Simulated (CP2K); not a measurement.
Runs of CP2K 2026.2 on SiO2. It takes space group P3_221 (No. 154, trigonal). The conventional cell has a = 4.917 Å, b = 4.917 Å, c = 5.432 Å, α = 90.00°, β = 90.00°, γ = 120.00°. Si (site symmetry 2) is surrounded by 4 O at 1.61 to 1.62 Å. O (site symmetry 1) is surrounded by 2 Si at 1.61 to 1.62 Å. The cell comes from a database or a generator and needn't be the stable form of this composition.

```tsv
level	potentials or basis	k mesh	CUTOFF of the grids	cutoff of the non-local correlation (Ry)	gap on the mesh (eV)	pressure (GPa)	largest force (eV/Å)
PBE	POTENTIAL_UZH Si GTH-PBE-q4, O GTH-PBE-q6; DZVP-MOLOPT-PBE-GTH basis	5 × 5 × 4	850 Ry	-	6.53	5.5	(c)
SCAN	POTENTIAL_UZH Si GTH-PBE-q4, O GTH-PBE-q6; DZVP-MOLOPT-PBE-GTH basis	5 × 5 × 4	850 Ry	-	7.04	0.7	0.31
vdW-DF-cx	POTENTIAL_UZH Si GTH-PBE-q4, O GTH-PBE-q6; DZVP-MOLOPT-PBE-GTH basis	5 × 5 × 4	850 Ry	300	6.54	4.2	(a)
LDA	POTENTIAL_UZH Si GTH-PBE-q4, O GTH-PBE-q6; DZVP-MOLOPT-PBE-GTH basis	5 × 5 × 4	850 Ry	-	6.31	4.0	0.43
PBE	POTENTIAL_UZH Si GTH-PBE-q4, O GTH-PBE-q6; TZVP-MOLOPT-PBE-GTH basis	6 × 6 × 5	600 Ry	-	5.90	5.0	0.27
optB88-vdW	POTENTIAL_UZH Si GTH-PBE-q4, O GTH-PBE-q6; DZVP-MOLOPT-PBE-GTH basis	5 × 5 × 4	850 Ry	300	6.56	3.7	0.37
BLYP	POTENTIAL_UZH Si GTH-PBE-q4, O GTH-PBE-q6; DZVP-MOLOPT-PBE-GTH basis	5 × 5 × 4	850 Ry	-	(b)	6.6	0.26
PBEsol	POTENTIAL_UZH Si GTH-PBE-q4, O GTH-PBE-q6; DZVP-MOLOPT-PBE-GTH basis	5 × 5 × 4	850 Ry	-	6.41	4.7	0.41
```

Alike in all rows: task single point; no spin polarisation; cell as given; smearing fermi-dirac 0.05 eV.

Task: Estimate the missing entries.

Result: (a) 0.42; (b) 6.63; (c) 0.36.

Caveats: an odd mesh through Γ misses points on the zone boundary, where band edges often lie; the basis of atomic orbitals isn't converged, which shifts pressures, moduli and gaps; the potentials were made for another functional, which shifts forces and pressure (some runs).

Not every run made on this cell is shown here.

Wall-clock times with 9 atoms in the input: PBE single point (2 runs), 78 s to 1.9 min each; LDA single point, 1.7 min; PBEsol single point, 1.9 min; vdW-DF-cx single point, 2 min; optB88-vdW single point, 2.1 min; BLYP single point, 2.2 min; SCAN single point, 4.8 min. They ran on one thread of Arm Neoverse V2 or Intel Xeon 6975P-C (Granite Rapids). Launch command: `OMP_NUM_THREADS=1 cp2k.psmp -i sio2_scf.inp -o sio2_scf.out`. The times give a sense of scale, and aren't a controlled comparison. The hosts were shared with other jobs, which can slow a run.
